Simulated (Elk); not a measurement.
# MgS (Niningerite) under changes of volume

One of the cells (17.609 Å³/atom); the others are scaled copies at fixed shape and fractional positions:

```
CELL_PARAMETERS angstrom
0.00000 2.60165 2.60165
2.60165 0.00000 2.60165
2.60165 2.60165 0.00000
ATOMIC_POSITIONS crystal
S 0.50000 0.50000 0.50000
Mg 0.00000 0.00000 0.00000
```

```yaml
Program: Elk 11.2.3 (patched build)
Functional: LDA
Potentials_or_basis: APW+lo converged
rgkmax: 10
k_mesh: 9 × 9 × 9
Occupations: fermi-dirac, width 0.05 eV
Spin: no spin polarisation
```

```tsv
volume (Å³/atom)	energy over the lowest point (meV/atom)	gap on the mesh (eV)
16.553	1.63	2.82
16.905	0.00	2.78
17.257	2.16	2.74
17.609	?	?
17.962	16.34	2.65
18.314	27.72	2.61
18.666	41.57	2.57
```

Task: What does the run at 17.609 Å³/atom give?

Result: Energy over the lowest point 7.72 meV/atom; gap on the mesh 2.69 eV.

Worked out: A Birch-Murnaghan fit of order 3 (a polynomial in V^(-2/3)) to the other rows has its minimum at 16.87 Å³/atom with B0 = V·E''(V) = 83 GPa and B' = 4.1. It gives 7.71 meV/atom at 17.609 Å³/atom, against the run's 7.72. A straight line through the other rows of the gap, of slope -2.1 eV per unit of ln V, gives 2.69 eV, against the run's 2.69.

Energies are extrapolated to zero smearing.

Caveats: an odd mesh through Γ misses points on the zone boundary, where band edges often lie.

Cost: 7 timed runs behind this (LDA equation of state; inputs of 2 atoms) needed 39 to 45 s of wall time each (median 41 s), on 2 threads of Arm Neoverse V1. Launch command: `OMP_NUM_THREADS=2 elk`. The hosts were shared with other jobs.
